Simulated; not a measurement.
A plane-wave DFT run (scalar-relativistic PAW potentials unless the input names others): input and command.

```yaml
crystal:
  lattice:
    - [8.4050723565, 0.0, 8.4050723565]
    - [8.4050723565, 8.4050723565, 0.0]
    - [0.0, 8.4050723565, 8.4050723565]
  atoms:
    - { symbol: Sn, position: [0.0004047503, 9.57604e-05, -0.0004276231] }
    - { symbol: Ga, position: [0.0020298727, 0.3352072042, 0.0012426396] }
    - { symbol: Ga, position: [0.0020458873, 0.6616672141, 0.001244426] }
    - { symbol: Ga, position: [0.3355272379, 0.0017755972, 0.001228463] }
    - { symbol: Ga, position: [0.333504123, 0.3332722561, 0.0001267739] }
    - { symbol: Ga, position: [0.3355080885, 0.6616906016, 0.0012072779] }
    - { symbol: Ga, position: [0.6618813875, 0.0018012625, 0.0012713775] }
    - { symbol: Ga, position: [0.6619159906, 0.3351981775, 0.0012580698] }
    - { symbol: Ga, position: [0.6666697368, 0.6663874789, 0.0006933208] }
    - { symbol: Ga, position: [0.0020440738, 0.0017714478, 0.3346919298] }
    - { symbol: Ga, position: [0.0009376714, 0.3332556663, 0.3327106898] }
    - { symbol: Ga, position: [0.0020626302, 0.6616551314, 0.3346694335] }
    - { symbol: Ga, position: [0.3334912765, 0.0006313416, 0.3327520148] }
    - { symbol: Ga, position: [0.3334791042, 0.3332634243, 0.3327597751] }
    - { symbol: Ga, position: [0.3341489711, 0.6663075575, 0.3333911356] }
    - { symbol: Ga, position: [0.6619746299, 0.0017766686, 0.3346492725] }
    - { symbol: Ga, position: [0.6665642327, 0.3338925821, 0.3333850916] }
    - { symbol: Ga, position: [0.6665583134, 0.6663095321, 0.3333804305] }
    - { symbol: Ga, position: [0.0019746561, 0.0017212664, 0.6612531662] }
    - { symbol: Ga, position: [0.0020194121, 0.3351652662, 0.6611723057] }
    - { symbol: Ga, position: [0.0015046295, 0.6663712992, 0.6658557002] }
    - { symbol: Ga, position: [0.3354900193, 0.0017530782, 0.6611369664] }
    - { symbol: Ga, position: [0.3341614004, 0.3338920113, 0.6657705808] }
    - { symbol: Ga, position: [0.3341488473, 0.6663460058, 0.6657790633] }
    - { symbol: Ga, position: [0.6666828475, 0.0011927083, 0.6658537787] }
    - { symbol: Ga, position: [0.6665820108, 0.3339063082, 0.6657654786] }
    - { symbol: Ga, position: [0.6667020685, 0.666400376, 0.6658298196] }
    - { symbol: As, position: [0.2503837552, 0.250089345, 0.2495766418] }
    - { symbol: As, position: [0.2509874063, 0.5829748307, 0.2501335282] }
    - { symbol: As, position: [0.2509664851, 0.9160575556, 0.2501520856] }
    - { symbol: As, position: [0.5832038637, 0.250696818, 0.2501793856] }
    - { symbol: As, position: [0.583604879, 0.5833451285, 0.2498528637] }
    - { symbol: As, position: [0.5832073166, 0.9160705406, 0.2501982868] }
    - { symbol: As, position: [0.9163195901, 0.250694403, 0.2501702511] }
    - { symbol: As, position: [0.9163114737, 0.5829749707, 0.2501754926] }
    - { symbol: As, position: [0.9121398714, 0.911830182, 0.2643619128] }
    - { symbol: As, position: [0.2509447834, 0.2506714676, 0.5824666502] }
    - { symbol: As, position: [0.2506581248, 0.5833328121, 0.5828339201] }
    - { symbol: As, position: [0.2509083669, 0.9160860782, 0.5824648947] }
    - { symbol: As, position: [0.5836073306, 0.2503591465, 0.5828379842] }
    - { symbol: As, position: [0.5835972528, 0.5833468396, 0.5828281339] }
    - { symbol: As, position: [0.5842842603, 0.9161988652, 0.5834506981] }
    - { symbol: As, position: [0.9163303249, 0.2506543629, 0.5824444746] }
    - { symbol: As, position: [0.9164961377, 0.5839693482, 0.5834705888] }
    - { symbol: As, position: [0.9164866086, 0.9161757335, 0.5834856213] }
    - { symbol: As, position: [0.250962613, 0.2507033194, 0.9155249793] }
    - { symbol: As, position: [0.2509720569, 0.5829842071, 0.9155275554] }
    - { symbol: As, position: [0.2651999232, 0.9118563124, 0.9113032129] }
    - { symbol: As, position: [0.5832152554, 0.2507173437, 0.9155232198] }
    - { symbol: As, position: [0.5843121373, 0.5839998093, 0.9156356826] }
    - { symbol: As, position: [0.5843163702, 0.9161865769, 0.9156587317] }
    - { symbol: As, position: [0.9120940693, 0.2648886197, 0.9113347819] }
    - { symbol: As, position: [0.9164710964, 0.5840135078, 0.9156663189] }
    - { symbol: As, position: [0.9120600476, 0.9118347037, 0.911395745] }
  host:
    lattice:
      - [0.0, 2.8016907855, 2.8016907855]
      - [2.8016907855, 0.0, 2.8016907855]
      - [2.8016907855, 2.8016907855, 0.0]
    atoms:
      - { symbol: Ga, position: [0.0, 0.0, 0.0] }
      - { symbol: As, position: [0.75, 0.75, 0.75] }
total_charge: 1
basis:
  ecutwfc: 420
  xc_grid: 2
kpoints:
  mp_grid: { grid: [2, 2, 2], shift: [0.0, 0.0, 0.0] }
hamiltonian:
  xc: lda
scf:
  occupations: { method: gaussian, width: 0.02 }
  max_iter: "yes please"
output:
  forces: true
  eigenvalues: true
```

```bash
dft run input.yaml --threads 8 --pin off --max-ram 20480MiB --backend cpu --events-out ev --progress --plain --runs-dir out
```

Will this input run?

The program refuses it, because of a value of the wrong type (scf.max_iter: not typed → "yes please"). Without that key it is accepted.

Abridged log:
```
Error: YAML parse error: error: line 79 column 13: invalid u64
  --> <input>:79:13
   |
77 | scf:
78 |   occupations: { method: gaussian, width: 0.02 }
79 |   max_iter: "yes please"
   |             ^ invalid u64
80 | output:
81 |   forces: true
   |
```